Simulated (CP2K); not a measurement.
Runs of CP2K 2026.2 on AgPd. The structure is trigonal, space group R-3m (No. 166). Conventional cell: a = 2.824 Å, b = 2.824 Å, c = 13.903 Å, α = 90.00°, β = 90.00°, γ = 120.00°. Ag (site symmetry -3m) has 6 Ag at 2.82 Å and 6 Pd at 2.83 Å as nearest neighbours. Around Pd (site symmetry -3m) lie 6 Pd at 2.82 Å and 6 Ag at 2.83 Å. The cell comes from a database or a generator and needn't be the stable form of this composition.

| level | cutoff radius of the dispersion sum (A) | cutoff of the non-local correlation (Ry) | gap on the mesh (eV) | pressure (GPa) |
| --- | --- | --- | --- | --- |
| PBEsol+D3(BJ)+ATM | 20 | - | none | (b) |
| PBEsol+D3(BJ) | 20 | - | none | -9.7 |
| PBEsol+rVV10 | - | 150 Ry | none | (a) |
| PBEsol+D4 | 20 | - | none | -6.6 |
| PBEsol | - | - | none | -3.8 |

Alike in all rows: task single point; potentials or basis POTENTIAL_UZH Ag GTH-PBE-q11, Pd GTH-PBE-q18; TZVP-MOLOPT-PBE-GTH basis; no spin polarisation; cell as given; k mesh 11 × 11 × 11; smearing fermi-dirac 0.05 eV.

Q: Estimate the missing entries.

A: (a) -4.6; (b) -8.7.

Caveats: the potentials were made for another functional, which shifts forces and pressure; the basis of atomic orbitals isn't converged, which shifts pressures, moduli and gaps; pairwise dispersion overbinds metals, which lowers pressure and volume (some runs).

A k mesh can miss the band edges, and the runs leave out spin-orbit coupling on Ag, Pd.

A gap of «none» marks a metal or a gap under the smearing width.

Cost: 5 timed runs behind this (inputs of 2 atoms) took 4.1 to 4.5 min of wall time each (median 4.1 min), on one thread of Arm Neoverse V1. Among them: PBEsol+D4 single point, 4.1 min; PBEsol single point, 4.1 min; PBEsol+D3(BJ) single point, 4.1 min. Launch command: `OMP_NUM_THREADS=1 cp2k.psmp -i agpd_scf.inp -o agpd_scf.out`. The times give a sense of scale, and aren't a controlled comparison. The hosts were shared with other jobs.
